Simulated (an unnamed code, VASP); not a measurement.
This is a calculation of MgSb for the unnamed code.

The input input.yaml:

```yaml
crystal:
  lattice:
    - [0.0, 2.975876, 2.975876]
    - [2.975876, 0.0, 2.975876]
    - [2.975876, 2.975876, 0.0]
  atoms:
    - { symbol: Sb, position: [0.5, 0.5, 0.5] }
    - { symbol: Mg, position: [0.0, 0.0, 0.0] }
hamiltonian:
  xc: lda
  pseudopotentials: { kind: paw }
kpoints:
  mp_grid: { grid: [8, 8, 8] }
scf:
  occupations: { method: gaussian, width: 0.02 }
output:
  forces: true
  stress: true
  eigenvalues: true
```

Potentials or basis: unnamed-code PAW.

Launch:

```bash
$ dft run input.yaml --threads 2 --pin off --max-ram 5632MiB --backend cpu --events-out ev --progress --plain --runs-dir out
```

Set up the same calculation for VASP 6.6.1. Potentials there: VASP PAW LDA potentials, release 64 (Sb, Mg).

As run (the cutoff follows the program's own potentials):

The input run.py:

```python
from ase import Atoms
from ase.calculators.vasp import Vasp
from ase.dft.bandgap import bandgap

atoms = Atoms(
    ['Sb', 'Mg'],
    cell=[[0.0, 2.975876, 2.975876], [2.975876, 0.0, 2.975876], [2.975876, 2.975876, 0.0]],
    scaled_positions=[[0.5, 0.5, 0.5], [0.0, 0.0, 0.0]],
    pbc=True,
)
calc = Vasp(
    directory='calc',
    xc='lda',
    pp='LDA',
    setups='minimal',
    prec='Accurate',
    encut=500,
    ediff=1e-06,
    ismear=0,
    sigma=0.02,
    lreal=False,
    lasph=True,
    nelm=80,
    algo='Normal',
    isif=2,
    lwave=False,
    lcharg=False,
    kpts=[8, 8, 8],
    gamma=True,
    nbands=10,
)
atoms.calc = calc

print('energy (eV):', atoms.get_potential_energy())
print('free energy (eV):', atoms.get_potential_energy(force_consistent=True))
print('forces (eV/A):')
print(atoms.get_forces())
print('stress (eV/A^3, Voigt):', atoms.get_stress())
print('Fermi level (eV):', calc.get_fermi_level())
gap, top, bottom = bandgap(calc)
print('band gap (eV):', gap, 'from (spin, k, band)', top, 'to', bottom)
```

Potentials or basis: VASP PAW LDA potentials, release 64 (Sb, Mg).

Launch:

```sh
$ python run.py
```

Both were run:

|  | VASP | unnamed code | unnamed code less VASP |
| --- | --- | --- | --- |
| gap on the k mesh at the Fermi level (eV) | none | none | - |
| pressure (GPa) | -3.2 | -3.1 | +0.07 |

A gap of «none» marks a metal or a gap that the smearing closes. The two sets of potentials don't hold the same shells in valence.

Caveats: the PAW data sets come from PBE, with cores solved anew for the run's functional, which leaves a small shift of forces and pressure (unnamed code). Spin-orbit coupling is left out, which matters for the levels of Sb.

Run times:

|  | unnamed code | VASP |
| --- | --- | --- |
| wall time | 0.68 s | not given |
| run on | 2 threads | 1 core |
| processor | Arm Neoverse V2 | Intel Xeon 6975P-C (Granite Rapids) |
| launch command | `dft run input.yaml --threads 2 --pin off --max-ram 5632MiB --backend cpu --events-out ev --progress --plain --runs-dir out` | `python run.py` |

Each run was timed once on a shared host, so it is rough. A time includes anything else that the run computed. The unnamed code was a development build. These times show the scale of the cost.
